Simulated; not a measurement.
**How much do the gradients of Ba4CaTi5O15 depend on the method?**

Cell: a computed structure from the Materials Project (it need not be an observed phase), atoms as given.

Space group P4/mmm (No. 123); a = 4.0090, c = 20.0382 Å.

```
site  Wyckoff  site symmetry       x       y       z
 Ba1       2g            4mm  0.0000  0.0000  0.1983
 Ba2       2g            4mm  0.0000  0.0000  0.4000
  Ca       1a          4/mmm  0.0000  0.0000  0.0000
 Ti6       2h            4mm  0.5000  0.5000  0.0958
 Ti7       2h            4mm  0.5000  0.5000  0.2993
 Ti8       1d          4/mmm  0.5000  0.5000  0.5000
 O11       1c          4/mmm  0.5000  0.5000  0.0000
 O12       2h            4mm  0.5000  0.5000  0.1983
 O13       2h            4mm  0.5000  0.5000  0.3998
 O16       4i           2mm.  0.5000  0.0000  0.0933
 O17       4i           2mm.  0.5000  0.0000  0.2997
 O18       2e           mmm.  0.5000  0.0000  0.5000
```

One atom of each set is listed.

First run. All values are calculated (DFT, PBE, plane waves and PAW, scalar-relativistic, 420 eV cutoff, Γ-centred 5×5×1 k-points, Fermi–Dirac smearing 0.02 eV), not measured.

| site | V_zz (10²¹ V/m²) | η |
| --- | --- | --- |
| Ba1 | 0.68 | 0.00 |
| Ba2 | 0.091 | 0.00 |
| Ca | -0.24 | 0.00 |
| Ti6 | -0.81 | 0.00 |
| Ti7 | 0.51 | 0.00 |
| Ti8 | 0.10 | 0.00 |
| O11 | 1.57 | 0.00 |
| O12 | 2.52 | 0.00 |
| O13 | 2.75 | 0.00 |
| O16 | 2.02 | 0.16 |
| O17 | 2.51 | 0.09 |
| O18 | 2.59 | 0.00 |

Second run. The same atoms and settings, except that the functional is r2SCAN and the cutoff is 500 eV.

Task: Given the first result, estimate the second.

Result: 

| site | V_zz | η | change of V_zz |
| --- | --- | --- | --- |
| Ba1 | 0.69 | 0.00 | +0.01 |
| Ba2 | 0.093 | 0.00 | 0.00 |
| Ca | -0.26 | 0.00 | -0.02 |
| Ti6 | -0.79 | 0.00 | +0.02 |
| Ti7 | 0.51 | 0.00 | 0.00 |
| Ti8 | 0.10 | 0.00 | 0.00 |
| O11 | 1.92 | 0.00 | +0.35 |
| O12 | 2.91 | 0.00 | +0.39 |
| O13 | 3.16 | 0.00 | +0.41 |
| O16 | 2.36 | 0.14 | +0.34 |
| O17 | 2.92 | 0.07 | +0.41 |
| O18 | 2.99 | 0.00 | +0.40 |

The largest change of V_zz is on O13, from 2.75 to 3.16. In per cent, |V_zz| changes by +1 on Ba, -2 to 0 on Ti, +15 to +22 on O (all sites that start above 0.5).

The largest force is 0.3 eV/Å, so the atoms aren't at the calculated equilibrium and relaxing them would move these values. Without spin–orbit coupling (the program notes it for Ba) the gradients can shift by some per cent, and by up to a factor of two, as the program warns.
For the second run: At this cell the r2SCAN pressure is -5 GPa, so with r2SCAN the cell would shrink if it were relaxed. The entry's cell may itself be off.

Run times: of two timed runs behind this (inputs of 25 atoms), the shorter took 22 s of wall time and the longer 40 s, on one thread of Intel Xeon Platinum 8375C (Ice Lake). Launch command: `dft run input.yaml --threads 1 --pin off --max-ram 2560MiB --backend cpu --events-out ev --progress --plain --runs-dir out`. The hosts were shared with other jobs. The program was a development build.
